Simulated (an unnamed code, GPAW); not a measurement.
CsI: GLLB-SC, run from Python

These are simulated results from GPAW 26.7.0, not measurements. The cell began as a database structure and was relaxed with r2SCAN in plane waves (unnamed code). All runs are without spin polarisation.

It is cubic, Fm-3m (No. 225); a = 7.786 Å in the conventional setting, 58.99 Å³ an atom. Around Cs lie 6 I at 3.89 Å; around I lie 6 Cs at 3.89 Å.

GLLB-SC is a model potential. Its fundamental gap is the Kohn-Sham gap plus a derivative discontinuity, which the script evaluates at the band edges among the listed k points. Its total energy isn't variational and serves nothing here.

run.py reads:

```python
import json
from ase import Atoms
from gpaw import GPAW, PW, FermiDirac

atoms = Atoms(['Cs', 'I'],
              cell=[[-0.0, 3.892767, 3.892767], [3.892767, -0.0, 3.892767], [3.892767, 3.892767, -0.0]],
              scaled_positions=[[0.0, -0.0, -0.0], [0.5, 0.5, 0.5]],
              pbc=True)
calc = GPAW(mode=PW(400), xc='GLLBSC', kpts={'size': (4, 4, 4), 'gamma': True},
            occupations=FermiDirac(0.02), maxiter=100, legacy_gpaw=True, txt='gpaw.txt')
atoms.calc = calc
res = {'energy': atoms.get_potential_energy(force_consistent=True)}
res['electrons'] = calc.get_number_of_electrons()
res['k'] = calc.get_ibz_k_points().tolist()
res['levels'] = [calc.get_eigenvalues(kpt=i).tolist() for i in range(len(res['k']))]
points = [[0.0, 0.0, 0.0], [0.5, 0.0, 0.5], [0.625, 0.25, 0.625], [0.375, 0.375, 0.75], [0.5, 0.5, 0.5], [0.5, 0.25, 0.75]]
bands = calc.fixed_density(kpts=points, symmetry='off', nbands=round(res['electrons']) // 2 + 6, convergence={'bands': -2}, txt='bands.txt')
res['points'] = [bands.get_eigenvalues(kpt=i).tolist() for i in range(len(points))]
homo, lumo = bands.get_homo_lumo()
potential = calc.hamiltonian.xc.response.calculate_discontinuity_potential(homo, lumo)
res['discontinuity'] = bands.hamiltonian.xc.response.calculate_discontinuity(potential)
json.dump(res, open('results.json', 'w'))
print('free energy (eV):', round(res['energy'], 5))
```

Command: `python run.py`.

The log gpaw.txt, trimmed of paths, versions and times, then the last line on the terminal. An iter line gives the energy in eV and the logarithms of the changes of orbitals (plane waves alone) and density (c: converged):

```
___ ___ ___ _ _ _
 |   |   |_  | | | |

 | | | | | . | | | |

 |__ |  _|___|_____|  26.7.0
 |___|_|

Input parameters:
  kpts: {gamma: True,
         size: (4, 4, 4)}
  maxiter: 100
  mode: {ecut: 400.0,
         name: pw}
  occupations: {fixmagmom: False,
                name: fermi-dirac,
                width: 0.02}
  xc: GLLBSC

System changes: positions, numbers, cell, pbc, initial_charges, initial_magmoms

Initialize ...

species:
  Cs:
    name:    Caesium
    Z:       55.0
    valence: 9
    core:    46
    charge:  0.0  # [|e|]
    compensation charges:
      type: gauss
      rc: 0.33  # [Å]
      lmax: 2
    cutoffs:
      filter: 2.06  # [Å]
      core: 2.51  # [Å]
    projectors
    | kind |    occ | energy [eV] | rcut [Å] |

    |------|--------|-------------|----------|

    |   5s |  2.000 |     -26.300 |    1.164 |

    |   6s |  1.000 |      -2.756 |    1.164 |

    |   5p |  6.000 |     -13.212 |    1.058 |

    |    p |        |      13.999 |    1.058 |

    |    d |        |       0.000 |    1.058 |

    Using partial waves for Cs as LCAO basis

  I:
    name:    Iodine
    Z:       53.0
    valence: 7
    core:    46
    charge:  0.0  # [|e|]
    compensation charges:
      type: gauss
      rc: 0.37  # [Å]
      lmax: 2
    cutoffs:
      filter: 2.06  # [Å]
      core: 2.96  # [Å]
    projectors
    | kind |    occ | energy [eV] | rcut [Å] |

    |------|--------|-------------|----------|

    |   5s |  2.000 |     -20.049 |    1.164 |

    |   5p |  5.000 |     -10.166 |    1.164 |

    |    s |        |       7.162 |    1.164 |

    |    p |        |      17.045 |    1.164 |

    |    d |        |       0.000 |    1.164 |

    Using partial waves for I as LCAO basis

Reference energy: -405174.833799  # eV

Spin-paired calculation

Convergence criteria:
 Maximum [total energy] change in last 3 cyles: 0.0005 eV / valence electron
 Maximum integral of absolute [dens]ity change: 0.0001 electrons / valence electron
 Maximum integral of absolute [eigenst]ate change: 4e-08 eV^2 / valence electron
 Maximum number of scf [iter]ations: 100
 (Square brackets indicate name in SCF output, whereas a 'c' in
 the SCF output indicates the quantity has converged.)

Symmetries present (total): 48

  ( 1  0  0)  ( 1  0  0)  ( 1  0  0)  ( 1  0  0)  ( 1  0 -1)  ( 1  0 -1)
  ( 1  0 -1)  ( 1 -1  0)  ( 0  1  0)  ( 0  0  1)  ( 1  0  0)  ( 1 -1  0)
  ( 1 -1  0)  ( 1  0 -1)  ( 0  0  1)  ( 0  1  0)  ( 1 -1  0)  ( 1  0  0)

  ( 1  0 -1)  ( 1  0 -1)  ( 1 -1  0)  ( 1 -1  0)  ( 1 -1  0)  ( 1 -1  0)
  ( 0  1 -1)  ( 0  0 -1)  ( 1  0  0)  ( 1  0 -1)  ( 0 -1  1)  ( 0 -1  0)
  ( 0  0 -1)  ( 0  1 -1)  ( 1  0 -1)  ( 1  0  0)  ( 0 -1  0)  ( 0 -1  1)

  ( 0  1  0)  ( 0  1  0)  ( 0  1  0)  ( 0  1  0)  ( 0  1 -1)  ( 0  1 -1)
  ( 1  0  0)  ( 0  1 -1)  ( 0  0  1)  (-1  1  0)  ( 1  0 -1)  ( 0  1  0)
  ( 0  0  1)  (-1  1  0)  ( 1  0  0)  ( 0  1 -1)  ( 0  0 -1)  (-1  1  0)

  ( 0  1 -1)  ( 0  1 -1)  ( 0  0  1)  ( 0  0  1)  ( 0  0  1)  ( 0  0  1)
  ( 0  0 -1)  (-1  1  0)  ( 1  0  0)  ( 0  1  0)  ( 0 -1  1)  (-1  0  1)
  ( 1  0 -1)  ( 0  1  0)  ( 0  1  0)  ( 1  0  0)  (-1  0  1)  ( 0 -1  1)

  ( 0  0 -1)  ( 0  0 -1)  ( 0  0 -1)  ( 0  0 -1)  ( 0 -1  1)  ( 0 -1  1)
  ( 1  0 -1)  ( 0  1 -1)  ( 0 -1  0)  (-1  0  0)  ( 1 -1  0)  ( 0  0  1)
  ( 0  1 -1)  ( 1  0 -1)  (-1  0  0)  ( 0 -1  0)  ( 0 -1  0)  (-1  0  1)

  ( 0 -1  1)  ( 0 -1  1)  ( 0 -1  0)  ( 0 -1  0)  ( 0 -1  0)  ( 0 -1  0)
  ( 0 -1  0)  (-1  0  1)  ( 1 -1  0)  ( 0  0 -1)  ( 0 -1  1)  (-1  0  0)
  ( 1 -1  0)  ( 0  0  1)  ( 0 -1  1)  (-1  0  0)  ( 1 -1  0)  ( 0  0 -1)

  (-1  1  0)  (-1  1  0)  (-1  1  0)  (-1  1  0)  (-1  0  1)  (-1  0  1)
  ( 0  1  0)  ( 0  1 -1)  (-1  0  1)  (-1  0  0)  ( 0  0  1)  ( 0 -1  1)
  ( 0  1 -1)  ( 0  1  0)  (-1  0  0)  (-1  0  1)  ( 0 -1  1)  ( 0  0  1)

  (-1  0  1)  (-1  0  1)  (-1  0  0)  (-1  0  0)  (-1  0  0)  (-1  0  0)
  (-1  1  0)  (-1  0  0)  ( 0  0 -1)  ( 0 -1  0)  (-1  1  0)  (-1  0  1)
  (-1  0  0)  (-1  1  0)  ( 0 -1  0)  ( 0  0 -1)  (-1  0  1)  (-1  1  0)

64 k-points: 4 x 4 x 4 Monkhorst-Pack grid + [1/8,1/8,1/8]
8 k-points in the irreducible part of the Brillouin zone
       k-points in crystal coordinates                weights
   0:     0.00000000    0.00000000    0.00000000          1/64
   1:     0.25000000    0.25000000    0.00000000          6/64
   2:     0.25000000    0.25000000    0.25000000          8/64
   3:     0.50000000    0.25000000   -0.25000000          6/64
   4:     0.50000000    0.25000000    0.25000000         12/64
   5:     0.50000000    0.50000000    0.00000000          3/64
   6:     0.50000000    0.50000000    0.25000000         24/64
   7:     0.50000000    0.50000000    0.50000000          4/64

Wave functions: Plane wave expansion
  Cutoff energy: 400.000 eV
  Number of coefficients (min, max): 2109, 2164
  Pulay-stress correction: 0.000000 eV/Ang^3 (de/decut=0.000000)
  Using FFTW library
  ScaLapack parameters: grid=1x1, blocksize=None
  Wavefunction extrapolation:
    Improved wavefunction reuse through dual PAW basis

Occupation numbers: Fermi-Dirac:
  width: 0.0200  # eV

Eigensolver
   Davidson(niter=2)

Densities:
  Coarse grid: 27*27*27 grid
  Fine grid: 54*54*54 grid
  Total Charge: 0.000000

Density mixing:
  Method: separate
  Backend: msr1
  Linear mixing parameter: 0.05
  old densities: 10
  Width of damping distribution: 1.1
  Damping of long wavelength oscillations: 20

Hamiltonian:
  XC and Coulomb potentials evaluated on a 54*54*54 grid
  Using the GLLBSC Exchange-Correlation functional
  External potential:
    NoExternalPotential

XC parameters: GLLBSC functional being used consists of
  -----------------------------------------------------------------------
  | Weight | Module     | Description                                   |

  -----------------------------------------------------------------------
  |  1.000 | SCREENING  | GGA_X_PBE_SOL with 2 nearest neighbor stencil |

  |  1.000 | RESPONSE   | eps=0.0500 eV                                 |

  |  1.000 | XC         | GGA_C_PBE_SOL with 2 nearest neighbor stencil |

  -----------------------------------------------------------------------

Total number of cores used: 1

Number of atoms: 2
Number of atomic orbitals: 9
Number of bands in calculation: 9
Number of valence electrons: 16
Bands to converge: occupied

... initialized

Initializing position-dependent things.

Density initialized from atomic densities
Creating initial wave functions:
  9 bands from LCAO basis set
Positions:
   0 Cs     0.000000    0.000000    0.000000    ( 0.0000,  0.0000,  0.0000)
   1 I      3.892767    3.892767    3.892767    ( 0.0000,  0.0000,  0.0000)

Unit cell:
           periodic     x           y           z      points  spacing
  1. axis:    yes   -0.000000    3.892767    3.892767    27     0.1665
  2. axis:    yes    3.892767   -0.000000    3.892767    27     0.1665
  3. axis:    yes    3.892767    3.892767   -0.000000    27     0.1665

  Lengths:   5.505204   5.505204   5.505204
  Angles:   60.000000  60.000000  60.000000

Effective grid spacing dv^(1/3) = 0.1817

iter:   1    -7.518933
iter:   2    -6.142881   -1.12  -1.12
iter:   3    -6.131461   -1.11  -1.12
iter:   4    -6.142989   -2.70  -1.12
iter:   5    -6.031534   -2.45  -1.24
iter:   6    -6.000878   -2.99  -1.82
iter:   7    -5.972275   -3.88  -1.68
iter:   8    -5.940471   -4.12  -1.93
iter:   9    -5.936151   -4.77  -2.45
iter:  10    -5.928818   -5.17  -2.80
iter:  11    -5.928538c  -6.01  -3.74
iter:  12    -5.928836c  -6.48  -3.94
iter:  13    -5.928923c  -7.39  -4.22c
iter:  14    -5.928923c  -8.30c -4.60c

Converged after 14 iterations.

Energy contributions relative to reference atoms: (reference = -405174.833799)

Kinetic:        +19.263627
Potential:      -18.498626
External:        +0.000000
XC:              -7.210570
Entropy (-ST):   -0.000000
Local:           +0.516647
SIC:             +0.000000
--------------------------
Free energy:     -5.928923
Extrapolated:    -5.928923

GLLBSC response reference energy: -1.38530 eV (from HOMO)

Showing only first 2 kpts
 Kpt  Band  Eigenvalues  Occupancy
  0     6     -1.38528    2.00000
  0     7     -1.38528    2.00000
  0     8      3.56828    0.00000

  1     6     -1.42884    2.00000
  1     7     -1.42884    2.00000
  1     8      4.52557    0.00000

Fermi level: 0.52147

Gap: 4.954 eV
Transition (v -> c):
  (s=0, k=0, n=7, [0.00, 0.00, 0.00]) -> (s=0, k=0, n=8, [0.00, 0.00, 0.00])
No difference between direct/indirect transitions

free energy (eV): -5.92892
```

The gap in the log is over the mesh alone; results.json adds the listed points. GLLB-SC gives a gap of 7.56 eV (4.954 eV Kohn-Sham over the listed points plus 2.603 eV discontinuity). On the same cell, plane-wave PBE (unnamed code, 6×6×6 k points and the special points) gives a gap of 3.93 eV and r2SCAN a gap of 4.48 eV; on shared hosts these took about 3.1 and 8.4 core-seconds on the 2-atom cell. Spin-orbit coupling, left out in all these runs, can cut or reorder the gap by tenths of an eV, up to about 1 eV with Pb or Bi.

Spin-orbit coupling is left out, which matters wherever the heavy atoms make up the band edges.
